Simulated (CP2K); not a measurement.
ScAl:

```
CELL_PARAMETERS angstrom
3.37035 0.00000 0.00000
0.00000 3.37035 0.00000
0.00000 0.00000 3.37035
ATOMIC_POSITIONS crystal
Sc 0.50000 0.50000 0.50000
Al 0.00000 0.00000 0.00000
```

The cell comes from a database or a generator and needn't be the stable form of this composition.

Base run:

```yaml
Program: CP2K 2026.2
Functional: PBEsol
Potentials_or_basis: POTENTIAL_UZH Sc GTH-PBE-q11, Al GTH-PBE-q3; TZVP-MOLOPT-PBE-GTH basis
Density_cutoff: 9184 eV
k_mesh: 8 × 8 × 8
Occupations: fermi-dirac, width 0.05 eV
Spin: no spin polarisation
```

Its results: band gap on the k mesh none (metal or under the smearing width); pressure -1.3 GPa.

Task: The run is repeated on the same cell with these changes: functional from PBEsol to PBE. What comes out?

Result: Band gap on the k mesh none (metal or under the smearing width); pressure 0.4 GPa.

PBE binds less tightly than PBEsol, so the same cell stands under more pressure.

Caveats: the basis of atomic orbitals isn't converged, which shifts pressures, moduli and gaps; the potentials were made for another functional, which shifts forces and pressure (some runs).

Wall times with 2 atoms in the input: PBE single point, 28 s; PBEsol band structure, 28 s. They ran on one thread of Intel Xeon 6975P-C (Granite Rapids). Launch command of the longer: `OMP_NUM_THREADS=1 cp2k.psmp -i scal_bands.inp -o scal_bands.out`. This isn't a like-for-like benchmark. The hosts were shared with other jobs, which can slow a run.
